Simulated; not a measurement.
AsP:

```
As P
1.0
     1.84263    1.06384    3.32627
    -1.84263    1.06384    3.32627
     0.00000   -2.12769    3.32627
As P
1 1
Direct
  0.77252 0.77252 0.77252
  0.22748 0.22748 0.22748
```

The cell comes from a database or a generator and needn't be the stable form of this composition.

Base run:

```yaml
Program: an electronic-structure code
Functional: HSE06 form with a typed share of exact exchange
Potentials_or_basis: built-in PAW
Cutoff: "420 eV (not typed: the program's choice for these potentials)"
k_mesh: 5 × 5 × 5
Occupations: fermi-dirac, width 0.05 eV
Spin: no spin polarisation
```

Its results: band gap on the k mesh 0.51 eV, indirect (least direct gap 1.04 eV); pressure -3.5 GPa; largest force 0.531 eV/Å.

Question: After a change of settings the same cell gave: band gap on the k mesh 0.60 eV, indirect (least direct gap 1.13 eV); pressure -3.6 GPa; largest force 0.543 eV/Å. Which change was it?
A. screening (1/å) from 0.15 to 0.2; share of exact exchange from 0.25 to 0.4
B. screening (1/å) from 0.15 to 0.3
C. screening (1/å) from 0.15 to 0.1
D. screening (1/å) from 0.15 to 0.2; share of exact exchange from 0.25 to 0.5

Answer: C.

Caveats: odd divisions of the mesh miss points on the zone boundary, where band edges often lie, so the gap on the mesh can be too wide; the PAW data sets come from PBE, with cores solved anew for the run's functional, which leaves a small shift of forces and pressure; the thresholds are loose for stress.

Cost: 6 timed runs behind this (inputs of 2 atoms) needed 9.2 to 12 s of wall time each (median 10 s), on 2 threads of Intel Xeon 6975P-C (Granite Rapids). Launch command: `dft run input.yaml --threads 2 --pin off --max-ram 5632MiB --backend cpu --events-out ev --progress --plain --runs-dir out`. The hosts were shared, and the program was a development build.
